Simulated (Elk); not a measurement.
Where the states of PrBi lie

```yaml
crystal:
  lattice:
    - [0.00000, 3.28168, 3.28168]
    - [3.28168, 0.00000, 3.28168]
    - [3.28168, 3.28168, 0.00000]
  atoms:
    - { symbol: Pr, position: [0.50000, 0.50000, 0.50000] }
    - { symbol: Bi, position: [0.00000, 0.00000, 0.00000] }
```

The cell is the one relaxed in the Materials Project (mp-23171), not relaxed further here; entries there can be hypothetical.

Where the f shell is localised, expect the real compound to differ from this run without U.

Runs of this kind can end on a higher state of the open shell or of the magnetic order, so this needn't be the ground state of the method.

Spin–orbit coupling is left out, though it moves levels of the heavy atoms by tenths of an eV or more.

All numbers below come from DFT, PBE, all-electron APW+lo, Dirac cores, scalar-relativistic bands in Elk 11.2.3 with local patches.

Numerical set-up: a Γ-centred 9×9×9 k mesh, Fermi–Dirac smearing of 0.0816 eV, R·Kmax = 8 on the mean sphere radius, lmax = 10, spin-polarised from start moments Pr1 up, ending with a cell moment of 2.04 μB; no run of a second program bears this one out, and levels, gaps and moments can depend on Elk's basis and start.

States per eV and cell, averaged over 0.6 eV, from -10.7 to 6.4 eV, with energies (bin centres) from the Fermi level; empty bins are left out. The partial columns, the largest 3 alone, are parts inside the muffin-tin spheres by angular momentum, or the part between the spheres (interstitial), summed over atoms of an element and both spins.

| E (eV) | spin-up | spin-down | Pr f | interstitial | Pr d |
| --- | --- | --- | --- | --- | --- |
| -10.5 | 0.06 | 0.07 | 0.00 | 0.03 | 0.00 |
| -10.0 | 1.17 | 1.25 | 0.00 | 0.49 | 0.02 |
| -9.4 | 0.50 | 0.41 | 0.00 | 0.17 | 0.01 |
| -3.6 | 0.01 | 0.00 | 0.00 | 0.01 | 0.00 |
| -3.0 | 0.32 | 0.26 | 0.00 | 0.33 | 0.03 |
| -2.4 | 0.89 | 0.86 | 0.02 | 0.96 | 0.11 |
| -1.9 | 0.76 | 0.72 | 0.03 | 0.77 | 0.11 |
| -1.3 | 2.29 | 2.00 | 0.20 | 1.91 | 0.57 |
| -0.7 | 0.90 | 1.13 | 0.29 | 0.81 | 0.21 |
| -0.1 | 7.34 | 0.21 | 6.89 | 0.43 | 0.10 |
| 0.5 | 4.73 | 0.16 | 4.29 | 0.35 | 0.14 |
| 1.0 | 0.35 | 3.52 | 3.02 | 0.51 | 0.22 |
| 1.6 | 0.66 | 8.65 | 8.05 | 0.71 | 0.39 |
| 2.2 | 1.06 | 1.01 | 0.41 | 0.74 | 0.72 |
| 2.8 | 1.62 | 1.22 | 0.18 | 1.07 | 1.32 |
| 3.3 | 1.76 | 1.91 | 0.10 | 1.33 | 1.86 |
| 3.9 | 1.46 | 1.59 | 0.07 | 1.06 | 1.46 |
| 4.5 | 1.04 | 1.53 | 0.06 | 0.99 | 1.05 |
| 5.1 | 0.70 | 0.82 | 0.03 | 0.69 | 0.45 |
| 5.7 | 0.43 | 0.57 | 0.02 | 0.48 | 0.22 |
| 6.2 | 0.65 | 0.47 | 0.02 | 0.55 | 0.22 |

**Question.** Which of the resolved shells contributes most within 0.3 eV of the Fermi level?

**Answer.** Pr f, with 93 % of all states there; Pr d follows with 1 %.

**Question.** Where is the centre of the filled Pr f states between -15 eV and the top of the filled states?

**Answer.** -0.28 eV from the Fermi level.

Run time: the Elk run behind this (2 atoms in its input) took 6.9 min on one thread (processor not recorded). Command: `OMP_NUM_THREADS=1 elk`.
